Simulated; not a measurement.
Crystal: HfS2.

```xyz
3
Lattice="3.3788 0.0000 0.0000 -1.6894 2.9261 0.0000 0.0000 0.0000 5.6215" Properties=species:S:1:pos:R:3 pbc="T T T"
Hf    0.0000    0.0000    0.0000
S     0.0000    1.9507    1.3269
S     1.6894    0.9754    4.2945
```

The cell is a database's computed one.

The cell isn't the ideal one: volume scaled by 0.8.

```yaml
Program: an electronic-structure code
Task: relaxation of cell and atoms
Functional: LDA
Potentials_or_basis: all-electron LAPW, scalar-relativistic
Basis_error_allowed: 0.001 eV/atom
k_mesh: 6 × 6 × 4
Occupations: gaussian, width 0.1 eV
Spin: non-collinear spin, ferromagnetic start
Starting_moments: "[[0.0, 0.0, 0.5], [0.0, 0.0, 0.0], [0.0, 0.0, 0.0]] μB"
Hubbard_terms: Hf d U = 7 eV
```

At the start: volume 18.53 Å³/atom.

How do energy, volume and symmetry change on relaxing?

Over 7 steps the energy falls by 296.4 meV/atom and the volume is 22.07 Å³/atom (+19.1 %); space group P-3m1 (No. 164, to 0.05 Å); moment 0.00 μB per cell.

Step by step:
| step | energy change (eV) | largest force (eV/Å) | volume (Å³) |
| --- | --- | --- | --- |
| 1 | 0.0000 | 2.8282 | 55.58 |
| 2 | -0.8089 | 0.1490 | 61.03 |
| 3 | -0.8733 | 0.3419 | 68.12 |
| 4 | -0.8880 | 0.0980 | 66.56 |
| 5 | -0.8892 | 0.0009 | 66.07 |
| 6 | -0.8892 | 0.0027 | 66.21 |
| 7 | -0.8893 | 0.0027 | 66.21 |

Final structure:
```
CELL_PARAMETERS angstrom
3.69275 0.00000 0.00000
-1.84637 3.19801 0.00000
0.00000 0.00000 5.60620
ATOMIC_POSITIONS crystal
Hf 0.00000 0.00000 0.00000
S 0.33333 0.66667 0.25025
S 0.66667 0.33333 0.74975
```

Caveat: U is the effective U less J, on atomic orbitals that reach past the spheres; the starting moments weren't kept.

Time and hardware: the LDA+U cell relaxation behind this (3 atoms in its input) took 7.5 min on 2 threads of Arm Neoverse V1, with a peak memory of 0.92 GiB. Command: `dft run input.yaml --threads 2 --pin off --max-ram 6144MiB --backend cpu --events-out ev --progress --plain --runs-dir out`. The host was shared with other jobs. The program was a development build.
